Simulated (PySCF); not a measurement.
A run of PySCF 2.14.0 is set up as follows.

File run.py:

```python
import json
import numpy as np
from pyscf.pbc import gto, scf, dft, df
from pyscf.pbc.tools import pyscf_ase
import spglib
from ase import Atoms
from ase.io import read

conv = read('NbIr.cif')
a, x, z = spglib.find_primitive((conv.cell[:], conv.get_scaled_positions(), conv.numbers), symprec=1e-4)
atoms = Atoms(z, cell=a, scaled_positions=x, pbc=True)
cell = pyscf_ase.cell_from_ase(atoms)
cell.basis = {'Ir': 'DZVP-MOLOPT-SR-GTH-q17', 'Nb': 'DZVP-MOLOPT-SR-GTH-q13'}
cell.pseudo = {'Ir': 'GTH-PBE-q17', 'Nb': 'GTH-PBE-q13'}
cell.ke_cutoff = 103  # hartree
cell.exp_to_discard = 0.02
cell.precision = 1e-08
cell.space_group_symmetry = True
cell.symmorphic = False
cell.max_memory = 5040  # MB
cell.verbose = 4
cell.build()

res = {}
kpts = cell.make_kpts([3, 3, 3], space_group_symmetry=True, time_reversal_symmetry=True)
cell.space_group_symmetry = False  # the mesh holds the operations; no search on the supercells of the integral code
mf = dft.KRKS(cell, kpts, xc='pbe')
mf = mf.multigrid_numint()
mf = mf.smearing(sigma=0.00183747, method='fermi')  # hartree
mf.conv_tol = 1e-07
mf.max_cycle = 60

atoms.calc = pyscf_ase.PySCF(method=mf)
print('ASE energy = %.8f eV' % atoms.get_potential_energy())
mf = atoms.calc.method_scan
res.update(converged=bool(mf.converged), e_tot=mf.e_tot, nelec=cell.nelectron, nao=cell.nao, mesh=list(map(int, cell.mesh)), a=cell.lattice_vectors().tolist(), coords=cell.atom_coords().tolist(),
           mo_energy=[np.real(x).tolist() for x in mf.mo_energy], mo_occ=[np.real(x).tolist() for x in mf.mo_occ])
res.update(e_free=mf.e_free, e_zero=mf.e_zero)
res.update(kpts=kpts.kpts_scaled_ibz.tolist(), weights=kpts.weights_ibz.tolist())
res['parts'] = {k: float(np.real(v)) for k, v in mf.scf_summary.items() if np.isscalar(v)}
json.dump(res, open('results.json', 'w'))
if not mf.converged:
    raise SystemExit('SCF not converged')

print('levels (eV)')
for i, kp in enumerate(res['kpts'][:40]):
    print('k %7.4f %7.4f %7.4f  ' % tuple(kp), ' '.join('%.3f' % (x * 27.211386) for x in res['mo_energy'][i][:20]))

mf = mf.to_khf()  # unfold to the whole mesh
kpts = mf.kpts
# Mulliken populations
dm, s = np.asarray(mf.make_rdm1()), np.asarray(mf.get_ovlp())
sites = cell.aoslice_by_atom()[:, 2:]
tot = np.einsum('kij,kji->i', dm, s).real / len(kpts)
res['mulliken'] = [cell.atom_charge(i) - tot[a0:a1].sum() for i, (a0, a1) in enumerate(sites)]
print('Mulliken charges', np.round(res['mulliken'], 5))

# density of states, Gaussians of 0.15 eV
e = np.asarray(mf.mo_energy).real.reshape(1, -1) * 27.211386
ef = mf.get_fermi()
ef = np.max(ef) * 27.211386
x = np.arange(-15, 10.01, 0.1) + round(ef, 1)
dos = np.exp(-((x[:, None, None] - e) / 0.15) ** 2 / 2).sum(-1).T / (0.15 * np.sqrt(2 * np.pi) * len(kpts)) * 2
res.update(dos_e=x.tolist(), dos=dos.tolist())
for a, b in zip(x[::5], dos.T[::5]):
    print('%8.2f' % a, ' '.join('%9.4f' % y for y in b))
res['done'] = True
json.dump(res, open('results.json', 'w'))
```

Contents of NbIr.cif:

```cif
data_NbIr
_cell_length_a 2.77221607
_cell_length_b 2.77221607
_cell_length_c 3.75516546
_cell_angle_alpha 90.00000000
_cell_angle_beta 90.00000000
_cell_angle_gamma 90.00000000
_space_group_name_H-M_alt 'P4/mmm'
_space_group_name_Hall '-P 4 2'
_space_group_IT_number 123
loop_
_space_group_symop_operation_xyz
'x,y,z'
'-x,-y,-z'
'-y,x,z'
'y,-x,-z'
'-x,-y,z'
'x,y,-z'
'y,-x,z'
'-y,x,-z'
'x,-y,-z'
'-x,y,z'
'-y,-x,-z'
'y,x,z'
'-x,y,-z'
'x,-y,z'
'y,x,-z'
'-y,-x,z'
loop_
_atom_site_label
_atom_site_type_symbol
_atom_site_symmetry_multiplicity
_atom_site_Wyckoff_symbol
_atom_site_fract_x
_atom_site_fract_y
_atom_site_fract_z
_atom_site_occupancy
Ir1 Ir 1 a 0.0000000000 0.0000000000 0.0000000000 1
Nb1 Nb 1 d 0.5000000000 0.5000000000 0.5000000000 1
```

Potentials or basis: DZVP-MOLOPT-SR/GTH-PBE (potentials made for PBE).

Run with:

```console
$ OMP_NUM_THREADS=4 python -u run.py > log
```

Problem. What does it give for the Mulliken charges?

Solution. Ir -0.53; Nb +0.53 e.

Problem. What does it give for the band gap on the k mesh?

Solution. None (metal or under the smearing width).

States per cell in windows of 1 eV (zero at the Fermi level; states under -8 eV left out):
| from (eV) | total |
| --- | --- |
| -8.0 | 0.09 |
| -7.0 | 0.83 |
| -6.0 | 1.43 |
| -5.0 | 2.57 |
| -4.0 | 1.86 |
| -3.0 | 2.22 |
| -2.0 | 2.57 |
| -1.0 | 2.28 |
| 0.0 | 0.84 |
| 1.0 | 0.34 |
| 2.0 | 2.84 |
| 3.0 | 2.32 |
| 4.0 | 0.78 |
| 5.0 | 0.62 |
| 6.0 | 1.17 |
| 7.0 | 0.25 |

Caveat: the k mesh is coarse (spacing up to 0.76 Å⁻¹), so the values aren't converged; the basis of atomic orbitals isn't converged, which shifts pressures, moduli and gaps. The run has no spin-orbit coupling, so splittings on Ir are missing.

Timing: the PySCF run behind this (2 atoms in its input) needed 68 s of wall time on 4 threads of Intel Xeon at 2.7 GHz. The host was shared, so the time is rough.
